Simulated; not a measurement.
TlBr:

```
Tl Br
1.0
     3.98000    0.00000    0.00000
     0.00000    3.98000    0.00000
     0.00000    0.00000    3.98000
Tl Br
1 1
Direct
  0.00000 0.00000 0.00000
  0.50000 0.50000 0.50000
```

Base run:

- Program: an electronic-structure code
- Functional: revPBE
- Potentials or basis: built-in PAW
- Cutoff: 420 eV (not typed: the program's choice for these potentials)
- k mesh: 7 × 7 × 7
- Occupations: fermi-dirac, width 0.05 eV
- Spin: no spin polarisation

Its results: pressure 2.7 GPa.

Task: The run is repeated on the same cell with these changes: functional from revPBE to RPBE. What comes out?

Result: Pressure 3.2 GPa.

Caveats: the PAW data sets come from PBE, with cores solved anew for the run's functional, which leaves a small shift of forces and pressure.

Of two timed runs behind this (inputs of 2 atoms), the shorter needed 6.8 s of wall time and the longer 7 s, on 2 threads of Intel Xeon at 2.5 GHz (Skylake/Cascade Lake). The hosts were shared, and the program was a development build.
